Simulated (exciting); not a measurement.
Write the native input for exciting sodium that does the following.

```
Task                                     : band structure
Functional                               : HTBS
Potentials or basis                      : all-electron LAPW+lo, shipped species files, valence relativity iora*
rgkmax                                   : 8
k mesh                                   : 7 × 7 × 7
Occupations                              : gaussian, width 0.136 eV
Spin                                     : spin-orbit coupling, no magnetisation
outputlevel                              : high
gmaxvr (cutoff of density and potential) : 14 1/bohr
lmaxapw (and lmaxmat)                    : 10
lmaxvr                                   : 8
nempty                                   : 54
Valence relativity                       : iora*
epsengy                                  : 1e-05 Ha
epspot                                   : 1e-05 Ha
maxscl                                   : 60
Muffin-tin radii                         : Au 2.3, Ti 2.0 bohr
```

TiAu:

```xyz
2
Lattice="3.2540 0.0000 0.0000 0.0000 3.2540 0.0000 0.0000 0.0000 3.2540" Properties=species:S:1:pos:R:3 pbc="T T T"
Au    0.0000    0.0000    0.0000
Ti    1.6270    1.6270    1.6270
```

Measurements of this composition are mostly on another form, of space group No. 51.

The input as run:

input.xml

```xml
<input>
  <title>TiAu</title>
  <structure speciespath="./" tshift="false">
    <crystal scale="6.1491688095">
      <basevect>1.000000000005 0.000000000000 0.000000000000</basevect>
      <basevect>0.000000000000 1.000000000005 0.000000000000</basevect>
      <basevect>0.000000000000 0.000000000000 1.000000000005</basevect>
    </crystal>
    <species speciesfile="Au.xml" rmt="2.3">
      <atom coord="0.000000000000 0.000000000000 0.000000000000"/>
    </species>
    <species speciesfile="Ti.xml" rmt="2">
      <atom coord="0.500000000000 0.500000000000 0.500000000000"/>
    </species>
  </structure>
  <groundstate do="fromscratch" ngridk="7 7 7" rgkmax="8" gmaxvr="14" lmaxapw="10" lmaxmat="10" lmaxvr="8" stype="Gaussian" swidth="0.00499791" nempty="54" ValenceRelativity="iora*" epsengy="1e-05" epspot="1e-05" maxscl="60" outputlevel="high">
    <libxc exchange="XC_GGA_X_HTBS" correlation="XC_GGA_C_PBE"/>
    <spin spinorb="true"/>
  </groundstate>
  <properties>
    <bandstructure>
      <plot1d>
        <path steps="60">
          <point coord="0 0 0" label="G"/>
          <point coord="0 0.5 0" label="X"/>
          <point coord="0.5 0.5 0" label="M"/>
          <point coord="0 0 0" label="G"/>
          <point coord="0.5 0.5 0.5" label="R"/>
          <point coord="0 0.5 0" label="X" breakafter="true"/>
          <point coord="0.5 0.5 0" label="M"/>
          <point coord="0.5 0.5 0.5" label="R"/>
        </path>
      </plot1d>
    </bandstructure>
    <dos nwdos="300" winddos="-0.6 0.5" inttype="tetra" ngrdos="100" nsmdos="1"/>
    <chargedensityplot>
      <plot3d>
        <box grid="17 17 17">
          <origin coord="0 0 0"/>
          <point coord="1 0 0"/>
          <point coord="0 1 0"/>
          <point coord="0 0 1"/>
        </box>
      </plot3d>
    </chargedensityplot>
    <elfplot>
      <plot3d>
        <box grid="17 17 17">
          <origin coord="0 0 0"/>
          <point coord="1 0 0"/>
          <point coord="0 1 0"/>
          <point coord="0 0 1"/>
        </box>
      </plot3d>
    </elfplot>
    <exccplot>
      <plot3d>
        <box grid="17 17 17">
          <origin coord="0 0 0"/>
          <point coord="1 0 0"/>
          <point coord="0 1 0"/>
          <point coord="0 0 1"/>
        </box>
      </plot3d>
    </exccplot>
  </properties>
</input>
```

Potentials or basis: all-electron LAPW+lo, shipped species files, valence relativity iora*.

Run with:

```bash
$ OMP_NUM_THREADS=1 exciting_smp
```

It gave:

```json
{
  "Band gap on the k mesh": "none (metal or under the smearing width)",
  "All electrons inside the program's atomic spheres": "Au 76.82; Ti 19.44 (radii Au 2.3, Ti 2.0 bohr)",
  "Density of states at the Fermi level": "3.91 states/eV per cell"
}
```

Caveat: total energies with spin-orbit coupling aren't reliable in this program, so none is listed and the log's shouldn't be used; the tetrahedron DOS on this energy grid can lose part of the weight of narrow d or f bands.

Run time: 4.2 min on 1 thread of Intel(R) Xeon(R) 6975P-C (Granite Rapids), with other jobs on the host, peak memory 0.17 GiB.
